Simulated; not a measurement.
# Band edges of AlAs (F-43m)

```xyz
2
Lattice="0.0000 2.8373 2.8373 2.8373 0.0000 2.8373 2.8373 2.8373 0.0000" Properties=species:S:1:pos:R:3 pbc="T T T"
Al    0.0000    0.0000    0.0000
As    4.2560    4.2560    4.2560
```

Computed, not measured; unless marked otherwise by PBEsol, all-electron LAPW, with spin-orbit coupling. k mesh 8×8×8, fixed occupations, basis error target 1 meV/atom. The cell was relaxed by PAW under this functional.

Extrema are searched on a 10×10×10 mesh and refined by Newton steps; masses come from band slopes 0.005 Å⁻¹ away, 1/m* = (1/ħ²) d²E/dk², negative for holes (the finite step makes the lightest masses up to about 3 % heavy). k is in units of the reciprocal vectors.

**Question.** Where are the band edges, and is the gap direct?

**Answer.** The valence maximum lies at Gamma (0.000, 0.000, 0.000) and the conduction minimum at X (0.000, -0.500, -0.500), so the Kohn-Sham gap of 1.244 eV is indirect; the least direct gap on the mesh is 1.809 eV. A further conduction extremum at Gamma (0.000, 0.000, 0.000) lies 0.566 eV from the edge (1 equivalent point). A further conduction extremum at L (0.000, 0.000, -0.500) lies 0.711 eV from the edge (4 equivalent points).

**Question.** What are the electron masses at the edge?

**Answer.** The principal masses are 0.234, 0.234, 0.829 mₑ. One valley has a density-of-states mass (m₁m₂m₃)^(1/3) = 0.357; 3 valleys give N^(2/3) times that, 0.742; the direction-averaged conductivity mass 3/Σ(1/mᵢ) is 0.308 mₑ.

**Question.** Several bands lie at or near the hole edge, or its surface isn't an ellipsoid. What are the masses by direction?

**Answer.** 

```json
{"direction": "100", "branch from the edge (spin pairs averaged)": "1", "its level at the point (eV from the edge)": "0.000", "m*/mₑ": "-0.461"}
{"direction": "100", "branch from the edge (spin pairs averaged)": "2", "its level at the point (eV from the edge)": "0.000", "m*/mₑ": "-0.142"}
{"direction": "100", "branch from the edge (spin pairs averaged)": "3", "its level at the point (eV from the edge)": "-0.302", "m*/mₑ": "-0.254"}
{"direction": "110", "branch from the edge (spin pairs averaged)": "1", "its level at the point (eV from the edge)": "0.000", "m*/mₑ": "-0.884"}
{"direction": "110", "branch from the edge (spin pairs averaged)": "2", "its level at the point (eV from the edge)": "0.000", "m*/mₑ": "-0.124"}
{"direction": "110", "branch from the edge (spin pairs averaged)": "3", "its level at the point (eV from the edge)": "-0.302", "m*/mₑ": "-0.254"}
{"direction": "111", "branch from the edge (spin pairs averaged)": "1", "its level at the point (eV from the edge)": "0.000", "m*/mₑ": "-1.18"}
{"direction": "111", "branch from the edge (spin pairs averaged)": "2", "its level at the point (eV from the edge)": "0.000", "m*/mₑ": "-0.12"}
{"direction": "111", "branch from the edge (spin pairs averaged)": "3", "its level at the point (eV from the edge)": "-0.302", "m*/mₑ": "-0.254"}
{"direction": "11-2", "branch from the edge (spin pairs averaged)": "1", "its level at the point (eV from the edge)": "0.000", "m*/mₑ": "-0.884"}
{"direction": "11-2", "branch from the edge (spin pairs averaged)": "2", "its level at the point (eV from the edge)": "0.000", "m*/mₑ": "-0.124"}
{"direction": "11-2", "branch from the edge (spin pairs averaged)": "3", "its level at the point (eV from the edge)": "-0.302", "m*/mₑ": "-0.254"}
```

**Question.** What gap does PAW give in the same cell?

**Answer.** 1.245 eV, 1 meV from the LAPW value.

**Question.** What does spin-orbit coupling change?

**Answer.** The gap goes from 1.342 to 1.244 eV. The valence levels at the maximum lie at 0.000, 0.000, -0.302 eV (pairs).

**Question.** Cells strained by ±0.5 % (all lengths, zz alone, equal engineering shears γ in yz, zx, xy; ions relaxed) give deformation potentials. How do the edge levels move, in eV per unit strain against the centre of the top valence set?

**Answer.** 

```json
{"point": "Gamma", "k": "0.00 0.00 0.00", "side": "valence", "bands": "4", "level (eV)": "0.000", "d/dlnV": "0.00", "d/dε_zz": "0.00", "d/dγ": "0.00*", "split/ε_zz": "3.27", "split/γ": "8.43"}
{"point": "Gamma", "k": "0.00 0.00 0.00", "side": "conduction", "bands": "2", "level (eV)": "1.809", "d/dlnV": "-7.69", "d/dε_zz": "-7.70", "d/dγ": "-0.04*", "split/ε_zz": "–", "split/γ": "–"}
{"point": "X", "k": "0.00 -0.50 -0.50", "side": "conduction", "bands": "2", "level (eV)": "1.244", "d/dlnV": "1.72", "d/dε_zz": "0.12", "d/dγ": "-0.02*", "split/ε_zz": "–", "split/γ": "–"}
{"point": "X", "k": "-0.50 -0.50 0.00", "side": "conduction", "bands": "2", "level (eV)": "1.244", "d/dlnV": "1.72", "d/dε_zz": "4.91", "d/dγ": "-0.02*", "split/ε_zz": "–", "split/γ": "–"}
{"point": "L", "k": "0.00 -0.50 0.00", "side": "valence", "bands": "2", "level (eV)": "-0.832", "d/dlnV": "0.70", "d/dε_zz": "0.70", "d/dγ": "-2.44", "split/ε_zz": "–", "split/γ": "–"}
{"point": "L", "k": "0.00 -0.50 0.00", "side": "conduction", "bands": "2", "level (eV)": "1.954", "d/dlnV": "-3.66", "d/dε_zz": "-3.66", "d/dγ": "-4.26", "split/ε_zz": "–", "split/γ": "–"}
{"point": "L", "k": "-0.50 -0.50 -0.50", "side": "valence", "bands": "2", "level (eV)": "-0.832", "d/dlnV": "0.70", "d/dε_zz": "0.70", "d/dγ": "7.24", "split/ε_zz": "–", "split/γ": "–"}
{"point": "L", "k": "-0.50 -0.50 -0.50", "side": "conduction", "bands": "2", "level (eV)": "1.954", "d/dlnV": "-3.66", "d/dε_zz": "-3.66", "d/dγ": "12.68", "split/ε_zz": "–", "split/γ": "–"}
```

The quartet at Γ splits by 2|b|ε_zz and by 2√3|d|(γ/2), so |b| = 1.63 eV and |d| = 4.86 eV.

Sets with another level within 0.15 eV are left out, since it mixes in under strain; the reference set stays in any case. Entries marked * vanish by symmetry to first order; what they show is the residue of the finite step. These cells use a basis error target of 0.5 meV/atom.

Caveats: semilocal gaps are low, and what follows the gap (onsets, screening, light masses) shifts with it; the frozen-core PAW files of the compared runs were fitted under PBE, their cores solved anew for this functional.

Time and hardware: 13 timed runs behind this (inputs of 2 atoms) took 4.3 s to 1.8 min of wall time each (median 25 s), on one thread of AMD EPYC 9R45 (Zen 5). Among them: PBEsol band structure with spin-orbit coupling, 25 s. Launch command: `dft run input.yaml --threads 1 --pin off --max-ram 3072MiB --backend cpu --events-out ev --progress --plain --runs-dir out`. The hosts were shared, and the program was a development build.
